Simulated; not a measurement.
Input for the program (plane-wave DFT, PAW):

```yaml
crystal:
  lattice:
    - [1.6277589673, 0.939787078, 8.3212845406]
    - [-1.6277589673, 0.939787078, 8.3212845406]
    - [0.0, -1.8795741559, 8.3212845406]
  atoms:
    - { symbol: Nb, position: [0.3809540829, 0.3809540829, 0.3809540829] }
    - { symbol: Nb, position: [0.6190459171, 0.6190459171, 0.6190459171] }
    - { symbol: C, position: [0.0, 0.0, 0.0] }
    - { symbol: S, position: [0.2205379581, 0.2205379581, 0.2205379581] }
    - { symbol: S, position: [0.7794620419, 0.7794620419, 0.7794620419] }
basis:
  ecutwfc: 420
kpoints:
  mp_grid: { grid: [12, 12, 12] }
hamiltonian:
  xc: pbe
  dispersion: d3bj
scf:
  occupations: { method: gaussian, width: 0.1 }
output:
  forces: true
  stress: true
  eigenvalues: true
relax:
  adjacent_minimum: "off"
  f_tol: 0.005
  max_steps: 80
  cell: { stress_tol: 0.05 }
```

It can be run as
```bash
dft run input.yaml --threads 1 --pin off --backend cpu --events-out ev --progress --plain --runs-dir out  # memory cap (--max-ram) not shown
```

Method: DFT PBE+D3(BJ), scalar-relativistic, plane waves, PAW.

Abridged output:

```
Pseudopotentials: kind: paw
Pseudopotential: Nb, paw, valence charge 13, recommended cutoff 420 eV (normal)
Pseudopotential: C, paw, valence charge 4, recommended cutoff 420 eV (normal)
Pseudopotential: S, paw, valence charge 6, recommended cutoff 420 eV (normal)
Functional definition: PBE
Crystal: 5 atoms, lattice volume = 76.377 Å³
Basis set: ecut = 420 eV, 1515 PW (Γ), FFT grids on a1−a3, a2−a3, a3, exchange–correlation on 48×48×120 points (8 copies of the dense FFT grid, shifted against one another)
Bands: 26, of which v1, the nominal top of the filled ones, is band 21 counted from 1 (20 counted from 0)
Symmetry: 12 space group operations
Space group: R-3m (ITA 166), of the structure as read, at distance tolerance 4.2e-5 Å
k-points: 189 of 1728
Initial density: superposition of atomic densities (neutral atoms: chi_scale 0, normalization atom), corrected by the library's trained network
Initial wavefunctions: pseudopotential atomic-orbital guess
Functional: x = pbe(κ = 0.804, μ = 0.21951497), c = pbe(β = 0.06672455)
SCF iter   1: F=—  HF=-11166.384827 eV  |F-HF|=—  |Δ(HF+E_count)|=         —  Δρ=3.12e-3  dr2=1.31e-2  ethr=1.77e-3  ⟨swp⟩=5.8  Hψ=22893  notcnv=0
SCF iter   2: F=—  HF=-11166.384487 eV  |F-HF|=—  |Δ(HF+E_count)|=   3.41e-4  Δρ=1.74e-3  dr2=4.09e-3  ethr=3.12e-5  ⟨swp⟩=1.8  Hψ=6837  notcnv=0
SCF iter   3: F=—  HF=-11166.384857 eV  |F-HF|=—  |Δ(HF+E_count)|=   3.70e-4  Δρ=2.47e-4  dr2=2.22e-4  ethr=9.73e-6  ⟨swp⟩=2.2  Hψ=6476  notcnv=0
SCF iter   4: F=—  HF=-11166.384825 eV  |F-HF|=—  |Δ(HF+E_count)|=   3.21e-5  Δρ=1.01e-4  dr2=3.42e-5  ethr=5.30e-7  ⟨swp⟩=2.0  Hψ=6574  notcnv=0
SCF iter   5: F=—  HF=-11166.384797 eV  |F-HF|=—  |Δ(HF+E_count)|=   2.72e-5  Δρ=4.19e-5  dr2=6.60e-6  ethr=8.14e-8  ⟨swp⟩=2.1  Hψ=6647  notcnv=0
SCF iter   6: F=—  HF=-11166.384797 eV  |F-HF|=—  |Δ(HF+E_count)|=   2.15e-8  Δρ=1.27e-5  dr2=2.32e-7  ethr=1.57e-8  ⟨swp⟩=2.0  Hψ=6489  notcnv=0
SCF iter   7: F=-11166.384798 eV  HF=-11166.384798 eV  |F-HF|=1.40e-8  |Δ(HF+E_count)|=   2.03e-7  Δρ=3.78e-6  dr2=2.21e-8  ethr=2.38e-10  ⟨swp⟩=7.8  Hψ=20978  notcnv=0
SCF 1 converged in 7 iterations: F = -11166.384798 eV  dr2 = 2.21e-8
relax step   1: F+E_penalty+E_count = -11166.38479761 eV  Δ(F+E_penalty+E_count) = +0.000e0 eV  max|allowed force component| = 1.740e-2 eV/Å  Δτ_max = 0.0000 Å  P = -0.039 GPa  Ω = 76.377 Å³  (7 SCF iters, dr2 threshold 1.00e-7 eV, accepted)
Crystal: 5 atoms, lattice volume = 76.231 Å³
Basis set: ecut = 420 eV, 1509 PW (Γ), FFT grids on a1−a3, a2−a3, a3, exchange–correlation on 48×48×120 points (8 copies of the dense FFT grid, shifted against one another)
Initial density: handed on by an earlier stage of this run
Initial wavefunctions: those handed on with the density
SCF iter   1: F=—  HF=-11166.384836 eV  |F-HF|=—  |Δ(HF+E_count)|=         —  Δρ=4.33e-4  dr2=8.12e-4  ethr=1.98e-6  ⟨swp⟩=2.0  Hψ=26953  notcnv=0
SCF iter   2: F=—  HF=-11166.384780 eV  |F-HF|=—  |Δ(HF+E_count)|=   5.58e-5  Δρ=2.39e-4  dr2=3.06e-4  ethr=1.93e-6  ⟨swp⟩=1.0  Hψ=4914  notcnv=0
SCF iter   3: F=—  HF=-11166.384744 eV  |F-HF|=—  |Δ(HF+E_count)|=   3.64e-5  Δρ=6.17e-5  dr2=2.58e-5  ethr=7.28e-7  ⟨swp⟩=1.7  Hψ=5257  notcnv=0
SCF iter   4: F=—  HF=-11166.384700 eV  |F-HF|=—  |Δ(HF+E_count)|=   4.40e-5  Δρ=3.26e-5  dr2=1.71e-6  ethr=6.14e-8  ⟨swp⟩=2.2  Hψ=6115  notcnv=0
SCF iter   5: F=—  HF=-11166.384700 eV  |F-HF|=—  |Δ(HF+E_count)|=   1.78e-8  Δρ=1.09e-5  dr2=1.12e-7  ethr=4.07e-9  ⟨swp⟩=2.0  Hψ=6966  notcnv=0
SCF iter   6: F=-11166.384700 eV  HF=-11166.384700 eV  |F-HF|=9.10e-9  |Δ(HF+E_count)|=   7.50e-8  Δρ=2.80e-6  dr2=7.09e-9  ethr=1.42e-10  ⟨swp⟩=5.7  Hψ=19193  notcnv=0
SCF 2 converged in 6 iterations: F = -11166.384700 eV  dr2 = 7.09e-9
relax step   2: F+E_penalty+E_count = -11166.38470000 eV  Δ(F+E_penalty+E_count) = +9.761e-5 eV  max|allowed force component| = 2.847e-2 eV/Å  Δτ_max = 0.0042 Å  P = +0.034 GPa  Ω = 76.231 Å³  energy of the carried Pulay correction = +7.080e-5 eV  (6 SCF iters, dr2 threshold 5.95e-8 eV, rejected (line search))
Crystal: 5 atoms, lattice volume = 76.343 Å³
SCF iter   1: F=—  HF=-11166.384957 eV  |F-HF|=—  |Δ(HF+E_count)|=         —  Δρ=3.30e-4  dr2=2.33e-4  ethr=5.77e-7  ⟨swp⟩=2.0  Hψ=26868  notcnv=0
SCF iter   2: F=—  HF=-11166.384939 eV  |F-HF|=—  |Δ(HF+E_count)|=   1.83e-5  Δρ=1.92e-4  dr2=9.46e-5  ethr=5.56e-7  ⟨swp⟩=1.0  Hψ=4914  notcnv=0
SCF iter   3: F=—  HF=-11166.384899 eV  |F-HF|=—  |Δ(HF+E_count)|=   3.98e-5  Δρ=4.04e-5  dr2=7.84e-6  ethr=2.25e-7  ⟨swp⟩=2.0  Hψ=5569  notcnv=0
SCF iter   4: F=—  HF=-11166.384898 eV  |F-HF|=—  |Δ(HF+E_count)|=   1.17e-6  Δρ=1.97e-5  dr2=5.32e-7  ethr=1.87e-8  ⟨swp⟩=2.1  Hψ=5917  notcnv=0
SCF iter   5: F=—  HF=-11166.384898 eV  |F-HF|=—  |Δ(HF+E_count)|=   2.48e-7  Δρ=5.43e-6  dr2=5.69e-8  ethr=1.27e-9  ⟨swp⟩=2.0  Hψ=6772  notcnv=0
SCF iter   6: F=—  HF=-11166.384898 eV  |F-HF|=—  |Δ(HF+E_count)|=   8.24e-9  Δρ=1.64e-6  dr2=4.86e-9  ethr=1.35e-10  ⟨swp⟩=2.0  Hψ=7329  notcnv=0
SCF iter   7: F=—  HF=-11166.384898 eV  |F-HF|=—  |Δ(HF+E_count)|=   3.55e-9  Δρ=4.55e-7  dr2=2.29e-10  ethr=1.16e-11  ⟨swp⟩=2.0  Hψ=7389  notcnv=0
SCF iter   8: F=-11166.384898 eV  HF=-11166.384898 eV  |F-HF|=2.55e-11  |Δ(HF+E_count)|=  2.44e-10  Δρ=1.33e-7  dr2=1.87e-11  ethr=1.00e-12  ⟨swp⟩=5.1  Hψ=18015  notcnv=0
SCF 3 converged in 8 iterations: F = -11166.384898 eV  dr2 = 1.87e-11
relax step   3: F+E_penalty+E_count = -11166.38489787 eV  Δ(F+E_penalty+E_count) = -1.003e-4 eV  max|allowed force component| = 2.077e-3 eV/Å  Δτ_max = 0.0006 Å  P = +0.028 GPa  Ω = 76.343 Å³  energy of the carried Pulay correction = +1.648e-5 eV  (8 SCF iters, accepted)
Crystal: 5 atoms, lattice volume = 76.373 Å³
SCF iter   1: F=—  HF=-11166.384914 eV  |F-HF|=—  |Δ(HF+E_count)|=         —  Δρ=7.14e-5  dr2=1.99e-5  ethr=4.78e-8  ⟨swp⟩=2.0  Hψ=26919  notcnv=0
SCF iter   2: F=—  HF=-11166.384888 eV  |F-HF|=—  |Δ(HF+E_count)|=   2.63e-5  Δρ=3.73e-5  dr2=7.69e-6  ethr=4.73e-8  ⟨swp⟩=1.0  Hψ=4914  notcnv=0
SCF iter   3: F=—  HF=-11166.384885 eV  |F-HF|=—  |Δ(HF+E_count)|=   2.74e-6  Δρ=1.15e-5  dr2=7.95e-7  ethr=1.83e-8  ⟨swp⟩=1.7  Hψ=5226  notcnv=0
SCF iter   4: F=—  HF=-11166.384886 eV  |F-HF|=—  |Δ(HF+E_count)|=   8.96e-7  Δρ=5.16e-6  dr2=8.71e-8  ethr=1.89e-9  ⟨swp⟩=2.3  Hψ=6494  notcnv=0
SCF iter   5: F=-11166.384886 eV  HF=-11166.384886 eV  |F-HF|=4.73e-11  |Δ(HF+E_count)|=   5.92e-9  Δρ=1.88e-6  dr2=4.93e-9  ethr=2.07e-10  ⟨swp⟩=2.0  Hψ=6632  notcnv=0
SCF iter   6: F=-11166.384886 eV  HF=-11166.384886 eV  |F-HF|=3.46e-11  |Δ(HF+E_count)|=   1.35e-9  Δρ=4.62e-7  dr2=3.82e-10  ethr=1.17e-11  ⟨swp⟩=3.0  Hψ=17902  notcnv=0
SCF 4 converged in 6 iterations: F = -11166.384886 eV  dr2 = 3.82e-10
relax step   4: F+E_penalty+E_count = -11166.38488598 eV  Δ(F+E_penalty+E_count) = +1.189e-5 eV  max|allowed force component| = 1.944e-3 eV/Å  Δτ_max = 0.0005 Å  P = -0.017 GPa  Ω = 76.373 Å³  energy of the carried Pulay correction = +1.962e-6 eV  (6 SCF iters, dr2 threshold 7.47e-9 eV, accepted)
Initial wavefunctions: pseudopotential atomic-orbital guess (no wavefunctions were taken with the density)
SCF iter   1: F=—  HF=-11166.384911 eV  |F-HF|=—  |Δ(HF+E_count)|=         —  Δρ=5.75e-6  dr2=1.71e-9  ethr=9.60e-8  ⟨swp⟩=3.5  Hψ=36773  notcnv=0
SCF iter   2: F=—  HF=-11166.384886 eV  |F-HF|=—  |Δ(HF+E_count)|=   2.55e-5  Δρ=2.94e-6  dr2=5.59e-10  ethr=4.08e-12  ⟨swp⟩=3.9  Hψ=13838  notcnv=0
SCF iter   3: F=—  HF=-11166.384886 eV  |F-HF|=—  |Δ(HF+E_count)|=   4.63e-8  Δρ=7.92e-7  dr2=1.16e-10  ethr=1.33e-12  ⟨swp⟩=2.5  Hψ=6978  notcnv=0
SCF iter   4: F=-11166.384886 eV  HF=-11166.384886 eV  |F-HF|=2.91e-11  |Δ(HF+E_count)|=   3.17e-9  Δρ=1.26e-7  dr2=2.64e-11  ethr=1.00e-12  ⟨swp⟩=1.8  Hψ=5134  notcnv=0
SCF iter   5: F=-11166.384886 eV  HF=-11166.384886 eV  |F-HF|=1.82e-12  |Δ(HF+E_count)|=  4.00e-11  Δρ=2.74e-8  dr2=1.93e-12  ethr=1.00e-12  ⟨swp⟩=1.0  Hψ=4919  notcnv=0
SCF iter   6: F=-11166.384886 eV  HF=-11166.384886 eV  |F-HF|=1.82e-12  |Δ(HF+E_count)|=    0.00e0  Δρ=1.31e-8  dr2=3.30e-13  ethr=1.00e-12  ⟨swp⟩=1.0  Hψ=4914  notcnv=0
SCF iter   7: F=-11166.384886 eV  HF=-11166.384886 eV  |F-HF|=1.82e-12  |Δ(HF+E_count)|=  1.82e-12  Δρ=4.52e-9  dr2=2.29e-14  ethr=1.00e-12  ⟨swp⟩=1.0  Hψ=4914  notcnv=0
SCF iter   8: F=-11166.384886 eV  HF=-11166.384886 eV  |F-HF|=1.82e-12  |Δ(HF+E_count)|=  3.64e-12  Δρ=2.41e-9  dr2=3.05e-15  ethr=1.00e-12  ⟨swp⟩=2.0  Hψ=11467  notcnv=0
SCF 5 converged in 8 iterations: F = -11166.384886 eV  dr2 = 3.05e-15
SCF converged after 8 iterations
Free energy (F): -11166.384886 eV
Harris-Foulkes:  -11166.384886 eV  (|F-HF|=1.82e-12)
Internal energy: -11166.378941 eV  (E = F + TS)
E sigma→0 (E₀):  -11166.381913 eV
Entropy (-TS):   -0.005945 eV (-1.189 meV/atom)
Fermi energy:    13.125256 eV
--- Per-component energies (eV) ---
  E_band       = -194.339226
  E_kinetic    = 1094.568878
  E_local      = -3024.378210  (includes V_loc(G=0)·N_el)
  E_nonlocal   = 319.114136
  E_hartree    = 1155.010812
  E_xc         = -596.505748
  E_vxc        = -664.622468  (∫ρ·V_xc dr)
  E_paw        = -7444.711433  (= ΣΔE_a)
  E_vpaw       = -229.043207  (= ΣTr[D̂ρ^β])
  E_aug_tail   = 0.000021  (compensation charges beyond the density's cutoff)
  E_ewald      = -2667.168712
  E_disp       = -2.308683  (pairwise vdW)
  E_smearing   = -0.005945  (= −TS)
--- Forces (eV/Å), atoms counted from 1 ---
  atom   1  Nb     0.00000000     0.00000000     0.00016905
  atom   2  Nb     0.00000000     0.00000000    -0.00016905
  atom   3  C      0.00000000     0.00000000     0.00000000
  atom   4  S      0.00000000     0.00000000     0.00194301
  atom   5  S      0.00000000     0.00000000    -0.00194301
--- Stress (GPa, compression-positive) ---
       -0.016329       0.000000       0.000000
        0.000000      -0.016329       0.000000
        0.000000       0.000000      -0.018852
  P = ⅓ Tr σ = -0.0172 GPa (-0.172 kbar)
--- Band table (eV; the first three rows and the last of 189) ---
  k-point 0: bands = ["-42.4375", "-42.3502", "-18.8244", "-18.3304", "-18.3304", "-18.2825", "-18.2510", "-18.2510", "-1.1181", "-0.1829", "1.7159", "6.8390", "8.4493", "8.4493", "8.4972", "10.9759", "10.9759", "12.3315", "12.3315", "12.4764", "12.6737", "13.1041", "13.1041", "14.5349", "14.5349", "15.3254"]
  k-point 1: bands = ["-42.4329", "-42.3482", "-18.8142", "-18.3843", "-18.3426", "-18.2814", "-18.2633", "-18.2538", "-1.0140", "-0.1218", "1.7336", "6.9719", "7.8912", "8.5122", "9.1104", "10.5299", "11.0086", "11.7408", "11.9753", "12.3829", "12.5528", "13.3093", "13.3330", "14.5586", "14.7116", "15.6230"]
  k-point 2: bands = ["-42.4200", "-42.3429", "-18.7889", "-18.4925", "-18.3739", "-18.3565", "-18.2635", "-18.2535", "-0.7229", "0.0440", "1.7786", "7.2221", "7.6461", "8.6564", "9.5509", "9.7236", "10.7155", "11.0058", "11.5747", "11.7524", "12.3174", "13.4745", "13.6085", "14.6804", "15.2356", "15.8744"]
  k-point 188: bands = ["-42.4375", "-42.3502", "-18.8242", "-18.3304", "-18.3304", "-18.2827", "-18.2509", "-18.2509", "-0.8208", "-0.6420", "1.9882", "6.2541", "8.4441", "8.4441", "10.2114", "10.3523", "11.0391", "11.0391", "12.3240", "12.3240", "12.9323", "12.9323", "13.4423", "14.5422", "14.5422", "15.2552"]
--- Relaxed structure (4 steps of the walk, 3 accepted, 1 SCFs on fresh bases) ---
  F+E_penalty+E_count = -11166.38488574 eV   max|allowed force component| = 1.943e-3 eV/Å   (the final SCF, on the basis selected at the relaxed cell)
  cell:  # Å, volume = 76.3727 Å³
    - [1.62680470, 0.93923613, 8.33061027]
    - [-1.62680470, 0.93923613, 8.33061027]
    - [0.0, -1.87847226, 8.33061027]
  atoms:
    - { symbol: Nb, position: [0.38092218, 0.38092218, 0.38092218] }
    - { symbol: Nb, position: [0.61907781, 0.61907781, 0.61907781] }
    - { symbol: C, position: [0.0, 0.0, 0.0] }
    - { symbol: S, position: [0.22054719, 0.22054719, 0.22054719] }
    - { symbol: S, position: [0.77945280, 0.77945280, 0.77945280] }
```

The relaxation met its thresholds.

Cost: a run of the PBE+D3(BJ) cell relaxation behind this (5 atoms in its input) took 59 s of wall time on one thread of Intel Xeon Platinum 8488C (Sapphire Rapids), with a peak memory of 0.65 GiB. The host was shared with other jobs. The program was a development build.
